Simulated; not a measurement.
Runs of the program on Mg3Fe. The structure is orthorhombic, space group Pmm2 (No. 25). Conventional cell: a = 2.933 Å, b = 4.670 Å, c = 5.149 Å, α = 90.00°, β = 90.00°, γ = 90.00°. Fe (site symmetry mm2) is surrounded by 10 Mg at 2.80 to 2.98 Å and 2 Fe at 2.93 Å. Mg (site symmetry mm2) is surrounded by 10 Mg at 2.80 to 3.13 Å and 2 Fe at 2.80 Å. Mg (site symmetry mm2) has 8 Mg at 2.80 to 3.13 Å and 4 Fe at 2.88 Å as nearest neighbours. Mg (site symmetry mm2) has 8 Mg at 2.93 Å and 4 Fe at 2.94 to 2.98 Å as nearest neighbours. The cell comes from a database or a generator and needn't be the stable form of this composition.

```tsv
spin	fixed moment (μB)	pressure (GPa)	moment (μB)	largest force (eV/Å)
collinear, ferromagnetic start	1.5	1.9	1.50	0.10
collinear, ferromagnetic start	4.5	7.8	4.50	0.55
collinear, program default start	0.0	-0.2	0.00	0.06
collinear, ferromagnetic start	3.0	4.4	3.00	(c)
collinear, ferromagnetic start	0.8	1.0	0.80	0.05
collinear, ferromagnetic start	3.8	(b)	3.80	0.43
collinear, ferromagnetic start	6.0	12.6	6.00	(a)
collinear, ferromagnetic start	2.2	2.8	2.20	0.14
```

Alike in all rows: task single point; level PBE; potentials or basis built-in PAW; cell as given; k mesh 8 × 5 × 5; cutoff (eV) 420; smearing fermi-dirac 0.05 eV.

Fill in the values left out.

(a) 0.70; (b) 5.9; (c) 0.28.

Caveats: the total moment is fixed, so each spin has its own Fermi level; the thresholds are loose for stress.

Cost: 8 timed runs behind this (PBE single point; inputs of 4 atoms) needed 7.5 to 23 s of wall time each (median 16 s), on 2 threads of Arm Neoverse V1. Launch command: `dft run input.yaml --threads 2 --pin off --max-ram 5632MiB --backend cpu --events-out ev --progress --plain --runs-dir out`. The hosts were shared, and the program was a development build.
